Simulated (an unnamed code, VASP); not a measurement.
# CuO (Tenorite): VASP beside the unnamed code

The input INCAR:

```
PREC = Accurate ; ENCUT = 520
EDIFF = 1E-6 ; ISMEAR = 0
SIGMA = 0.02 ; LREAL = F
LASPH = T ; NELM = 60
ALGO = Normal ; ISIF = 2
LWAVE = F ; LCHARG = F
GGA = PE ; LORBIT = 10
```

KPOINTS

```
regular mesh
0
Gamma
  10 10 5
```

File POSCAR:

```
CuO
1.0
    2.3418500000     -1.7113000000      0.0000000000
    2.3418500000      1.7113000000      0.0000000000
   -0.8500274268      0.0000000000      5.0578693947
Cu O
2 2
Direct
    0.5000000000      0.0000000000      0.5000000000
    0.0000000000      0.5000000000      0.0000000000
    0.4184000000      0.5816000000      0.7500000000
    0.5816000000      0.4184000000      0.2500000000
```

The input input.yaml:

```yaml
crystal:
  lattice:
    - [2.34185, -1.7113, 0.0]
    - [2.34185, 1.7113, 0.0]
    - [-0.8500274268, 0.0, 5.0578693947]
  atoms:
    - { symbol: Cu, position: [0.5, 0.0, 0.5] }
    - { symbol: Cu, position: [0.0, 0.5, 0.0] }
    - { symbol: O, position: [0.4184, 0.5816, 0.75] }
    - { symbol: O, position: [0.5816, 0.4184, 0.25] }
hamiltonian:
  xc: pbe
  pseudopotentials: { kind: paw }
kpoints:
  mp_grid: { grid: [10, 10, 5] }
scf:
  occupations: { method: gaussian, width: 0.02 }
output:
  forces: true
  stress: true
  eigenvalues: true
```

Alike in both runs: functional PBE; k mesh 10 × 10 × 5; occupations gaussian, width 0.02 eV; no spin polarisation.

```csv
,VASP,unnamed code
version,VASP 6.6.1,unnamed code
potentials or method,"VASP PAW PBE potentials, release 64 (Cu, O)",unnamed-code PAW
plane-wave cutoff (eV),520,420
valence electrons in the cell,34,50
task,atomic charges,single point
```

|  | VASP | unnamed code | unnamed code less VASP |
| --- | --- | --- | --- |
| gap on the k mesh at the Fermi level (eV) | none | none | - |
| pressure (GPa) | 6.3 | 5.7 | -0.61 |
| largest component of the traceless stress (GPa) | 1.35 | 1.29 | -0.062 |
| rms of the force components (eV/Å) | 0.089 | 0.107 | +0.0179 |

Atom by atom the forces differ by 0.018 eV/Å (rms over components). A gap of «none» marks a metal or a gap that the smearing closes. The two sets of potentials don't hold the same shells in valence.

Caveats: the run has no spin polarisation; semilocal functionals often make such compounds metallic where correlation or magnetic order opens a gap, which also shifts bond lengths; the pressure holds a Pulay correction of +0.7 GPa for the finite cutoff (unnamed code). With open d or f shells a metallic result of PBE can be an artefact of self-interaction; +U or a hybrid may open a gap.

Run times:

|  | VASP | unnamed code |
| --- | --- | --- |
| wall time | not given | 8.4 s |
| run on | 1 core | 2 threads |
| processor | Intel Xeon 6975P-C (Granite Rapids) | Intel Xeon at 2.5 GHz (Skylake/Cascade Lake) |
| launch command | `mpirun -np 1 vasp_std > vasp.out` | `dft run input.yaml --threads 2 --pin off --max-ram 5632MiB --backend cpu --events-out ev --progress --plain --runs-dir out` |

Each time is that of a single run on a host shared with other jobs, which can slow it. A time includes anything else that the run computed. The unnamed code was a development build. These times show the scale of the cost.
